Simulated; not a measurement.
## W3N4 (Pm-3m): electronic heat capacity and spin susceptibility from the density of states

The calculation used DFT PBE, scalar-relativistic, plane waves, PAW.

Plane waves to 420 eV, a k mesh through Γ of 8×8×8 on the computed 7-atom cell and Gaussian smearing (0.10 eV); no spin polarisation.

Relaxed cell: Pm-3m, a = 4.216 Å, b = 4.216 Å, c = 4.216 Å, α = 90.00°, β = 90.00°, γ = 90.00°, 7 atoms in the primitive cell. Whether it is the stable form of this composition wasn't checked.

The density of states at the Fermi level is 3.178 states/eV in the cell of 7 atoms (1 formula unit; both spins, tetrahedra on a 12×12×12 mesh).

Q: What Sommerfeld coefficient and Pauli susceptibility does this give?

A: Per formula unit N(E_F) = 3.178 states/eV. γ = (π²/3) k_B² N(E_F) N_A = 2.357 mJ/(mol K²) per state/eV, so γ = 7.5 mJ/(mol K²), a mole of formula units. χ_P = μ_B² N(E_F) N_A = 3.23×10⁻⁵ emu/mol per state/eV gives 10.3×10⁻⁵ emu/mol. This is the bare band result: a measured γ of the same phase is as a rule larger by a factor 1 + λ from phonons and spin fluctuations, the spin part of χ is larger by the Stoner factor, and a measured χ also holds orbital and core terms. N(E_F) at one energy is sensitive to the mesh where the density of states has sharp peaks.

Spin-orbit coupling is left out, which matters for the bands of heavy elements.

Cost: 1 run of about 1.3 core-minutes, on Arm Neoverse V2 (shared hosts).